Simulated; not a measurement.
# ZnS: gradients and densities at the nuclei

Aim: the electric field gradients, contact densities and, where there is spin, contact fields at the nuclei of ZnS, and how far they depend on positions and on the level of theory. The cell is a computed entry of the Materials Project. Planned: a single point, then r2SCAN.

Program: an electronic-structure code. Level of theory: DFT, PBE, plane-wave PAW, default files, scalar-relativistic, as far as a step names no other. These are calculated values, not measurements.

### 1 Starting point

The structure is trigonal, space group P3m1 (No. 156). The conventional cell has a = 3.809 Å, b = 3.809 Å, c = 87.111 Å, α = 90.00°, β = 90.00°, γ = 120.00°. Zn (site symmetry 3m) has 4 S at 2.33 Å as nearest neighbours. Zn (site symmetry 3m) is surrounded by 4 S at 2.33 to 2.34 Å. Only part of the 56 independent sites is listed.

Coordinates:

```cif
data_structure
_symmetry_space_group_name_H-M 'P 1'
_symmetry_Int_Tables_number 1
_cell_length_a 3.8088
_cell_length_b 3.8088
_cell_length_c 87.1108
_cell_angle_alpha 90.000
_cell_angle_beta 90.000
_cell_angle_gamma 120.000
_cell_volume 1094.40
loop_
_atom_site_label
_atom_site_type_symbol
_atom_site_fract_x
_atom_site_fract_y
_atom_site_fract_z
_atom_site_occupancy
Zn1 Zn 0.00000 0.00000 0.07143 1
Zn2 Zn 0.33333 0.66667 0.32143 1
Zn3 Zn 0.33333 0.66667 0.21430 1
Zn4 Zn 0.66667 0.33333 0.14286 1
Zn5 Zn 0.66667 0.33333 0.35714 1
Zn6 Zn 0.00000 0.00000 0.39287 1
Zn7 Zn 0.66667 0.33333 0.46429 1
Zn8 Zn 0.00000 0.00000 0.82142 1
Zn9 Zn 0.33333 0.66667 0.64286 1
Zn10 Zn 0.66667 0.33333 0.57143 1
Zn11 Zn 0.66667 0.33333 0.78571 1
Zn12 Zn 0.33333 0.66667 0.53572 1
Zn13 Zn 0.66667 0.33333 0.85716 1
Zn14 Zn 0.33333 0.66667 0.89286 1
Zn15 Zn 0.00000 0.00000 0.28572 1
Zn16 Zn 0.00000 0.00000 0.60714 1
Zn17 Zn 0.66667 0.33333 0.67857 1
Zn18 Zn 0.00000 0.00000 0.71429 1
Zn19 Zn 0.33333 0.66667 0.10714 1
Zn20 Zn 0.00000 0.00000 0.92857 1
Zn21 Zn 0.66667 0.33333 0.03573 1
Zn22 Zn 0.00000 0.00000 0.17857 1
Zn23 Zn 0.33333 0.66667 0.00000 1
Zn24 Zn 0.00000 0.00000 0.50000 1
Zn25 Zn 0.66667 0.33333 0.96429 1
Zn26 Zn 0.33333 0.66667 0.42857 1
Zn27 Zn 0.66667 0.33333 0.25000 1
Zn28 Zn 0.33333 0.66667 0.75000 1
S1 S 0.00000 0.00000 0.20536 1
S2 S 0.33333 0.66667 0.34821 1
S3 S 0.66667 0.33333 0.81247 1
S4 S 0.66667 0.33333 0.99104 1
S5 S 0.33333 0.66667 0.45535 1
S6 S 0.33333 0.66667 0.02680 1
S7 S 0.00000 0.00000 0.63393 1
S8 S 0.00000 0.00000 0.84823 1
S9 S 0.33333 0.66667 0.91964 1
S10 S 0.00000 0.00000 0.41965 1
S11 S 0.00000 0.00000 0.09821 1
S12 S 0.33333 0.66667 0.13393 1
S13 S 0.00000 0.00000 0.31250 1
S14 S 0.66667 0.33333 0.88393 1
S15 S 0.00000 0.00000 0.52678 1
S16 S 0.66667 0.33333 0.38393 1
S17 S 0.33333 0.66667 0.66964 1
S18 S 0.33333 0.66667 0.77678 1
S19 S 0.66667 0.33333 0.59821 1
S20 S 0.33333 0.66667 0.24107 1
S21 S 0.00000 0.00000 0.74107 1
S22 S 0.00000 0.00000 0.95535 1
S23 S 0.66667 0.33333 0.70535 1
S24 S 0.66667 0.33333 0.27679 1
S25 S 0.66667 0.33333 0.06250 1
S26 S 0.66667 0.33333 0.49107 1
S27 S 0.33333 0.66667 0.56250 1
S28 S 0.66667 0.33333 0.16964 1
```

### 2 Gradients at the starting positions

input.yaml

```yaml
crystal:
  lattice:
    - [3.808787281, 0.0, 0.0]
    - [-1.9043936405, 3.2985065429, 0.0]
    - [0.0, 0.0, 87.11078676]
  atoms:
    - { symbol: Zn, position: [0.0, 0.0, 0.07142576] }
    - { symbol: Zn, position: [0.3333333333, 0.6666666667, 0.3214279] }
    - { symbol: Zn, position: [0.3333333333, 0.6666666667, 0.2142968] }
    - { symbol: Zn, position: [0.6666666667, 0.3333333333, 0.14286344] }
    - { symbol: Zn, position: [0.6666666667, 0.3333333333, 0.35714384] }
    - { symbol: Zn, position: [0.0, 0.0, 0.39286574] }
    - { symbol: Zn, position: [0.6666666667, 0.3333333333, 0.46429231] }
    - { symbol: Zn, position: [0.0, 0.0, 0.82142129] }
    - { symbol: Zn, position: [0.3333333333, 0.6666666667, 0.64285942] }
    - { symbol: Zn, position: [0.6666666667, 0.3333333333, 0.5714318] }
    - { symbol: Zn, position: [0.6666666667, 0.3333333333, 0.78570871] }
    - { symbol: Zn, position: [0.3333333333, 0.6666666667, 0.53571956] }
    - { symbol: Zn, position: [0.6666666667, 0.3333333333, 0.85715597] }
    - { symbol: Zn, position: [0.3333333333, 0.6666666667, 0.89286216] }
    - { symbol: Zn, position: [0.0, 0.0, 0.28571786] }
    - { symbol: Zn, position: [0.0, 0.0, 0.6071445] }
    - { symbol: Zn, position: [0.6666666667, 0.3333333333, 0.67857137] }
    - { symbol: Zn, position: [0.0, 0.0, 0.71429456] }
    - { symbol: Zn, position: [0.3333333333, 0.6666666667, 0.10714483] }
    - { symbol: Zn, position: [0.0, 0.0, 0.92857249] }
    - { symbol: Zn, position: [0.6666666667, 0.3333333333, 0.03572759] }
    - { symbol: Zn, position: [0.0, 0.0, 0.17857434] }
    - { symbol: Zn, position: [0.3333333333, 0.6666666667, 0.99999939] }
    - { symbol: Zn, position: [0.0, 0.0, 0.49999862] }
    - { symbol: Zn, position: [0.6666666667, 0.3333333333, 0.96428569] }
    - { symbol: Zn, position: [0.3333333333, 0.6666666667, 0.42857329] }
    - { symbol: Zn, position: [0.6666666667, 0.3333333333, 0.25000429] }
    - { symbol: Zn, position: [0.3333333333, 0.6666666667, 0.74999666] }
    - { symbol: S, position: [0.0, 0.0, 0.20535532] }
    - { symbol: S, position: [0.3333333333, 0.6666666667, 0.3482096] }
    - { symbol: S, position: [0.6666666667, 0.3333333333, 0.8124722] }
    - { symbol: S, position: [0.6666666667, 0.3333333333, 0.99104451] }
    - { symbol: S, position: [0.3333333333, 0.6666666667, 0.45535498] }
    - { symbol: S, position: [0.3333333333, 0.6666666667, 0.02680453] }
    - { symbol: S, position: [0.0, 0.0, 0.63392513] }
    - { symbol: S, position: [0.0, 0.0, 0.848228] }
    - { symbol: S, position: [0.3333333333, 0.6666666667, 0.91964201] }
    - { symbol: S, position: [0.0, 0.0, 0.41964822] }
    - { symbol: S, position: [0.0, 0.0, 0.09820889] }
    - { symbol: S, position: [0.3333333333, 0.6666666667, 0.13392577] }
    - { symbol: S, position: [0.0, 0.0, 0.31249747] }
    - { symbol: S, position: [0.6666666667, 0.3333333333, 0.88392639] }
    - { symbol: S, position: [0.0, 0.0, 0.52677879] }
    - { symbol: S, position: [0.6666666667, 0.3333333333, 0.38392879] }
    - { symbol: S, position: [0.3333333333, 0.6666666667, 0.66963597] }
    - { symbol: S, position: [0.3333333333, 0.6666666667, 0.77678412] }
    - { symbol: S, position: [0.6666666667, 0.3333333333, 0.5982099] }
    - { symbol: S, position: [0.3333333333, 0.6666666667, 0.24107333] }
    - { symbol: S, position: [0.0, 0.0, 0.74107127] }
    - { symbol: S, position: [0.0, 0.0, 0.95535281] }
    - { symbol: S, position: [0.6666666667, 0.3333333333, 0.70535421] }
    - { symbol: S, position: [0.6666666667, 0.3333333333, 0.27678726] }
    - { symbol: S, position: [0.6666666667, 0.3333333333, 0.06249789] }
    - { symbol: S, position: [0.6666666667, 0.3333333333, 0.49106895] }
    - { symbol: S, position: [0.3333333333, 0.6666666667, 0.56249701] }
    - { symbol: S, position: [0.6666666667, 0.3333333333, 0.16963851] }
kpoints:
  mp_grid: { grid: [8, 8, 1] }
scf:
  occupations: { method: fermi_dirac, width: 0.02 }
hamiltonian:
  xc: pbe
  pseudopotentials: { kind: paw }
output:
  forces: true
  stress: true
  populations: true
  efg:
    quadrupole_moments_barn: { Zn: 0.122, S: -0.0694 }
    contact_densities: true
```

On the command line:

```console
$ dft run input.yaml --threads 1 --pin off --max-ram 3072MiB --backend cpu --events-out ev --progress --plain --runs-dir out
```

Output:

```text
Warning: RAYON_NUM_THREADS=1 ignored (pool sized by the plan → 1); use --threads N
Engine: dft, x86_64-unknown-linux-gnu
Pseudopotentials: kind: paw
Pseudopotential: Zn, paw, valence charge 12, recommended cutoff 420 eV (normal), Zn.paw
Pseudopotential: S, paw, valence charge 6, recommended cutoff 420 eV (normal), S.paw
Functional definition: PBE
  parameter kappa = 0.804
  parameter beta = 0.06672455060314922
  exchange = pbe_x(kappa = kappa, mu = beta*pi^2/3)
  correlation = pbe_c(beta = beta)
Crystal: 56 atoms, lattice volume = 1094.400 Å³
Basis set: ecut = 420 eV, 21423 PW (Γ), exchange–correlation on 54×54×1200 points (8 copies of the dense FFT grid, shifted against one another)
Bands: 308, of which v1, the nominal top of the filled ones, is band 252 counted from 1 (251 counted from 0)
Symmetry: 6 space group operations
Space group: P3m1 (ITA 156), of the structure as read, at distance tolerance 1.0e-4 Å
k-points: 10 of 64 (time reversal used)
Non-local potential: Zn, projectors of the file, l = 0: 2, l = 1: 2, l = 2: 3, l = 3: 1
Non-local potential: S, projectors of the file, l = 0: 2, l = 1: 2, l = 2: 2
PAW form: soft (Blöchl's): semilocal exchange-correlation on the pseudo side does not see the compensation charge
PAW one-centre angular grid: Zn, 590 points (default); XC on 64 Gauss nodes
PAW one-centre angular grid: S, 110 points (default); XC on 64 Gauss nodes
Initial density: superposition of atomic densities (neutral atoms: chi_scale 0, normalization atom), corrected by the library's trained network
Initial wavefunctions: pseudopotential atomic-orbital guess
Functional: x = pbe(κ = 0.804, μ = 0.2195149727645171), c = pbe(β = 0.06672455060314922)
SCF iter   1: F=—  HF=-118236.307235 eV  |F-HF|=—  |Δ(HF+E_count)|=         —  Δρ=7.21e-4  dr2=8.67e-3  ethr=1.77e-3  ⟨swp⟩=12.7  Hψ=13650  notcnv=0  defer=183
preconditioner: auto → Resta (q_TF=auto, 2.398 Å⁻¹)  ε∞=6.5  [insulator: Δε(μ)=2.147 eV  Ē_g=10.702 eV  σ=0.020 eV  W_gap=1.00  n_scr=312 (ndim 8)  ℏωp=25.2 eV  f_vac=0.026  D(μ)=0.00/eV (n_scr^D=0)  ε∞_Penn≈6.5]
SCF iter   2: F=—  HF=-118236.303168 eV  |F-HF|=—  |Δ(HF+E_count)|=   4.07e-3  Δρ=4.18e-4  dr2=2.15e-3  ethr=1.72e-6  ⟨swp⟩=3.0  Hψ=6352  notcnv=0  defer=321
SCF iter   3: F=—  HF=-118236.304048 eV  |F-HF|=—  |Δ(HF+E_count)|=   8.80e-4  Δρ=1.92e-4  dr2=2.42e-4  ethr=4.26e-7  ⟨swp⟩=2.0  Hψ=5102  notcnv=0  defer=321
[... 1 line left out ...]
SCF iter   5: F=—  HF=-118236.303254 eV  |F-HF|=—  |Δ(HF+E_count)|=   6.64e-4  Δρ=2.13e-5  dr2=8.27e-6  ethr=7.48e-9  ⟨swp⟩=2.0  Hψ=4832  notcnv=0  defer=321
SCF iter   6: F=—  HF=-118236.303259 eV  |F-HF|=—  |Δ(HF+E_count)|=   5.39e-6  Δρ=5.76e-6  dr2=5.56e-7  ethr=1.64e-9  ⟨swp⟩=2.0  Hψ=5135  notcnv=0  defer=321
SCF iter   7: F=-118236.303260 eV  HF=-118236.303260 eV  |F-HF|=1.81e-8  |Δ(HF+E_count)|=   7.68e-7  Δρ=2.61e-6  dr2=5.78e-8  ethr=1.98e-11  ⟨swp⟩=27.1  Hψ=16915  notcnv=0
SCF 1 converged in 7 iterations: F = -118236.303260 eV  dr2 = 5.78e-8
SCF converged after 7 iterations
Free energy (F): -118236.303260 eV
Harris-Foulkes:  -118236.303260 eV  (|F-HF|=1.81e-8)
Internal energy: -118236.303260 eV  (E = F + TS)
E sigma→0 (E₀):  -118236.303260 eV
Fermi energy:    7.004318 eV
--- Per-component energies (eV) ---
[... 14 lines left out ...]
--- Forces (eV/Å), atoms counted from 1 ---
  atom   1  Zn     0.00000000     0.00000000     0.00298226
  atom   2  Zn    -0.00000000     0.00000000     0.00137874
  atom   3  Zn    -0.00000000     0.00000000    -0.00489562
  atom   4  Zn     0.00000000     0.00000000    -0.00433379
  atom   5  Zn     0.00000000     0.00000000     0.00177582
  atom   6  Zn     0.00000000     0.00000000    -0.00065259
[... 50 lines left out ...]
  max |Σ_I F_I| component: 1.16e-5 eV/Å
--- Stress (GPa, compression-positive) ---
        2.334773       0.000000       0.000000
        0.000000       2.334773      -0.000000
       -0.000000      -0.000000       2.332754
  P = ⅓ Tr σ = 2.3341 GPa (23.341 kbar)
[... 61 lines left out ...]
  atom  31  S  V_zz =    +0.063545   η = 0.0000   by run symmetry: allowed   C_q = -0.1066 MHz
            electrostatic potential = -1633.146540 V   contact ρ = 19764.945687 e/Å³
  atom  32  S  V_zz =    +0.067123   η = 0.0000   by run symmetry: allowed   C_q = -0.1126 MHz
            electrostatic potential = -1633.153480 V   contact ρ = 19764.946196 e/Å³
  atom  33  S  V_zz =    +0.020373   η = 0.0000   by run symmetry: allowed   C_q = -0.0342 MHz
            electrostatic potential = -1633.157438 V   contact ρ = 19764.977021 e/Å³
  atom  34  S  V_zz =    +0.162321   η = 0.0000   by run symmetry: allowed   C_q = -0.2724 MHz
            electrostatic potential = -1633.175441 V   contact ρ = 19764.961811 e/Å³
  atom  35  S  V_zz =    +0.019157   η = 0.0000   by run symmetry: allowed   C_q = -0.0321 MHz
            electrostatic potential = -1633.149596 V   contact ρ = 19764.975914 e/Å³
  atom  36  S  V_zz =    +0.164563   η = 0.0000   by run symmetry: allowed   C_q = -0.2761 MHz
            electrostatic potential = -1633.170173 V   contact ρ = 19764.963776 e/Å³
  atom  37  S  V_zz =    +0.018237   η = 0.0000   by run symmetry: allowed   C_q = -0.0306 MHz
            electrostatic potential = -1633.156226 V   contact ρ = 19764.973814 e/Å³
  atom  38  S  V_zz =    +0.014819   η = 0.0000   by run symmetry: allowed   C_q = -0.0249 MHz
            electrostatic potential = -1633.155920 V   contact ρ = 19764.973885 e/Å³
  atom  39  S  V_zz =    +0.022777   η = 0.0000   by run symmetry: allowed   C_q = -0.0382 MHz
            electrostatic potential = -1633.164940 V   contact ρ = 19764.976649 e/Å³
  atom  40  S  V_zz =    +0.023077   η = 0.0000   by run symmetry: allowed   C_q = -0.0387 MHz
            electrostatic potential = -1633.163826 V   contact ρ = 19764.976886 e/Å³
  atom  41  S  V_zz =    +0.016234   η = 0.0000   by run symmetry: allowed   C_q = -0.0272 MHz
            electrostatic potential = -1633.156790 V   contact ρ = 19764.974724 e/Å³
  atom  42  S  V_zz =    +0.026333   η = 0.0000   by run symmetry: allowed   C_q = -0.0442 MHz
            electrostatic potential = -1633.156952 V   contact ρ = 19764.969655 e/Å³
  atom  43  S  V_zz =    +0.023661   η = 0.0000   by run symmetry: allowed   C_q = -0.0397 MHz
            electrostatic potential = -1633.155031 V   contact ρ = 19764.977758 e/Å³
  atom  44  S  V_zz =    +0.025020   η = 0.0000   by run symmetry: allowed   C_q = -0.0420 MHz
            electrostatic potential = -1633.157064 V   contact ρ = 19764.978091 e/Å³
  atom  45  S  V_zz =    +0.018113   η = 0.0000   by run symmetry: allowed   C_q = -0.0304 MHz
            electrostatic potential = -1633.147827 V   contact ρ = 19764.975539 e/Å³
  atom  46  S  V_zz =    +0.014472   η = 0.0000   by run symmetry: allowed   C_q = -0.0243 MHz
            electrostatic potential = -1633.146424 V   contact ρ = 19764.973227 e/Å³
  atom  47  S  V_zz =    +0.018430   η = 0.0000   by run symmetry: allowed   C_q = -0.0309 MHz
            electrostatic potential = -1633.150579 V   contact ρ = 19764.975531 e/Å³
  atom  48  S  V_zz =    +0.017294   η = 0.0000   by run symmetry: allowed   C_q = -0.0290 MHz
            electrostatic potential = -1633.156792 V   contact ρ = 19764.974177 e/Å³
  atom  49  S  V_zz =    +0.012151   η = 0.0000   by run symmetry: allowed   C_q = -0.0204 MHz
            electrostatic potential = -1633.144147 V   contact ρ = 19764.972431 e/Å³
  atom  50  S  V_zz =    +0.017513   η = 0.0000   by run symmetry: allowed   C_q = -0.0294 MHz
            electrostatic potential = -1633.156095 V   contact ρ = 19764.973692 e/Å³
  atom  51  S  V_zz =    +0.025228   η = 0.0000   by run symmetry: allowed   C_q = -0.0423 MHz
            electrostatic potential = -1633.147316 V   contact ρ = 19764.978231 e/Å³
  atom  52  S  V_zz =    +0.018098   η = 0.0000   by run symmetry: allowed   C_q = -0.0304 MHz
            electrostatic potential = -1633.157152 V   contact ρ = 19764.975471 e/Å³
  atom  53  S  V_zz =    +0.021388   η = 0.0000   by run symmetry: allowed   C_q = -0.0359 MHz
            electrostatic potential = -1633.163144 V   contact ρ = 19764.967454 e/Å³
  atom  54  S  V_zz =    +0.013844   η = 0.0000   by run symmetry: allowed   C_q = -0.0232 MHz
            electrostatic potential = -1633.154907 V   contact ρ = 19764.973705 e/Å³
  atom  55  S  V_zz =    +0.018635   η = 0.0000   by run symmetry: allowed   C_q = -0.0313 MHz
            electrostatic potential = -1633.152021 V   contact ρ = 19764.975350 e/Å³
  atom  56  S  V_zz =    +0.018871   η = 0.0000   by run symmetry: allowed   C_q = -0.0317 MHz
            electrostatic potential = -1633.161103 V   contact ρ = 19764.975227 e/Å³
--- Band table (eV; the first three rows and the last of 10) ---
[... 4 lines left out ...]
--- Löwdin populations: 56 sites ---
  site symbol       q [e]
[... 56 lines left out ...]
  spilling = 0.010949 (of n_electrons = 504.000000)
```

Run time: 11 min. Hardware: 1 thread of Intel Xeon Platinum 8259CL at 2.50GHz (Skylake/Cascade Lake), shared host; peak memory 3 GiB.

At the end: gap on the mesh 2.15 eV, largest force 0.011 eV/Å, pressure 2.3 GPa.

Site by site (atoms counted from 1): the first 14 of 22.

| site | atoms | first shell | V_zz (10²¹ V/m²) | η | C_Q (MHz) |
| --- | --- | --- | --- | --- | --- |
| Zn1 | 1, 5, 26 | 4 S at 2.33 Å | 0.012 | 0.00 | 0.036 (⁶⁷Zn) |
| Zn2 | 2, 17, 24, 27 | 4 S at 2.33 Å | 0.008 | 0.00 | 0.024 (⁶⁷Zn) |
| Zn3 | 3, 4, 7, 10, … | 4 S at 2.33 Å | <0.01 | – | ≈0 (⁶⁷Zn) |
| Zn6 | 6, 15, 16, 19, … | 4 S at 2.33 Å | 0.005 | 0.00 | 0.014 (⁶⁷Zn) |
| Zn8 | 8 | 4 S at 2.33–2.34 Å | -0.096 | 0.00 | -0.284 (⁶⁷Zn) |
| Zn9 | 9, 11 | 4 S at 2.33 Å | <0.01 | – | ≈0 (⁶⁷Zn) |
| Zn13 | 13, 21 | 4 S at 2.33 Å | 0.048 | 0.00 | 0.142 (⁶⁷Zn) |
| Zn18 | 18 | 4 S at 2.33 Å | -0.004 | 0.00 | -0.012 (⁶⁷Zn) |
| Zn23 | 23 | 4 S at 2.33–2.34 Å | -0.10 | 0.00 | -0.300 (⁶⁷Zn) |
| Zn25 | 25 | 4 S at 2.33 Å | -0.008 | 0.00 | -0.024 (⁶⁷Zn) |
| Zn28 | 28 | 4 S at 2.33 Å | 0.016 | 0.00 | 0.046 (⁶⁷Zn) |
| S29 | 29, 42, 44 | 4 Zn at 2.33 Å | 0.026 | 0.00 | -0.044 (³³S) |
| S30 | 30, 33, 35, 53, … | 4 Zn at 2.33 Å | 0.020 | 0.00 | -0.034 (³³S) |
| S31 | 31 | 4 Zn at 2.33 Å | 0.064 | 0.00 | -0.107 (³³S) |

V_zz is the principal component of the electric field gradient with the largest magnitude, η = (V_xx − V_yy)/V_zz and C_Q = eQV_zz/h. Nuclear quadrupole moments: year-2017 set (Pyykkö).

Direction of the V_zz axis (Cartesian unit vector):

```
site  atom     x     y     z
 Zn8     8  0.00  0.00  1.00
Zn13    13  0.00  0.00  1.00
Zn23    23  0.00  0.00  1.00
 S31    31  0.00  0.00  1.00
 S32    32  0.00  0.00  1.00
 S34    34  0.00  0.00  1.00
 S36    36  0.00  0.00  1.00
```

### 3 Functional r2SCAN

input.yaml, as its differences from that of step 2:

```diff
@@ -67,3 +67,3 @@
 hamiltonian:
-  xc: pbe
+  xc: r2scan
   pseudopotentials: { kind: paw }
```

On the command line:

```console
$ dft run input.yaml --threads 1 --pin off --max-ram 3072MiB --backend cpu --events-out ev --progress --plain --runs-dir out
```

Output:

```text
Warning: RAYON_NUM_THREADS=1 ignored (pool sized by the plan → 1); use --threads N
Engine: dft, x86_64-unknown-linux-gnu
Pseudopotentials: kind: paw
Pseudopotential: Zn, paw, valence charge 12, recommended cutoff 500 eV (meta_gga), Zn.paw
Pseudopotential: S, paw, valence charge 6, recommended cutoff 500 eV (meta_gga), S.paw
Functional definition: r2SCAN
  parameter k0 = 0.174
  parameter k1 = 0.065
  parameter a1 = 4.9479
  exchange = r2scan_x(k0 = k0, k1 = k1, a1 = a1)
  correlation = r2scan_c
name one with --spill-dir DIR, on a local disk that has 1.28 GiB free on top of a fifth of its size, which is kept free (a 1 TiB disk: 206.08 GiB free)
with nothing else changed it takes a maximum of at least 3.62 GiB, with nothing to spare, and 3.98 GiB leaves up to a tenth: --max-ram 3.98GiB where that set the maximum, else more of the term that did, and with no share typed, where 3.98 GiB is over 0.88 of the host's memory or its container's limit, a share of 0.88 or more that holds the maximum too (--max-ram-frac F), where one does; The budget is ten elevenths of this run's memory maximum, which was set by `override`, `--max-ram`. Only more of that lifts it, as far as the next of its terms, where there is one: `probe`, the memory found free on the host or within its container's limit (plus what this process already holds); `hard-limit-fraction`, `--max-ram-frac`'s share of the host's memory or its container's limit, at most the whole. Or run on fewer --threads (every phase holds memory for each worker), or reduce the deck (k-points, bands, cutoff, basis.xc_grid; a resume cannot: its deck is fixed); --dry-run prints the memory plan (there is none under scf.eigensolver.kind: dense, nor of a phonons: deck that is refused for the q-mesh of its integrals; under relax.cell it leaves out what runs after the relaxation; the manual's page Python interface lists what else it leaves out, under The engine at run.memory_plan())
```

Wall time 6 s (1 thread of Intel Xeon Platinum 8259CL at 2.50GHz (Skylake/Cascade Lake), shared host); peak memory 0.45 GiB.

The program refused this input.

### 4 Spectra that follow from step 2

³³S (I = 3/2, Q = -69.40 mb) in zero field: pure quadrupole lines, for atoms at rest. Strengths are squared matrix elements for a powder, against the strongest line of the same site.

```
site  count  line (MHz)  strength
 S29      3       0.022      1.00
 S30      6       0.017      1.00
 S31      1       0.053      1.00
 S32      1       0.056      1.00
 S34      1       0.136      1.00
 S36      1       0.138      1.00
 S37      7       0.015      1.00
 S38      3       0.012      1.00
 S39      3       0.019      1.00
 S49      1       0.010      1.00
```

### 5 Summary of results

```
                        quantity                                                                value
                  state (step 2)  gap on the mesh 2.15 eV, largest force 0.011 eV/Å, pressure 2.3 GPa
V_zz by site, step 2 (10²¹ V/m²)                   S36 0.16, Zn23 -0.10 (the largest of each element)
     largest C_Q in size, step 2                                              0.300 MHz, ⁶⁷Zn at Zn23
                          step 3                                                              refused
```

**Reading.** The largest gradient sits at S36 (4 Zn at 2.33–2.34 Å). The highest ³³S quadrupole line lies at 0.138 MHz, too low for direct NQR; such couplings are read from NMR line shapes.

The gaps are Kohn-Sham values of a semilocal functional, not quasiparticle or optical gaps. Such gaps usually fall short of the measured ones.
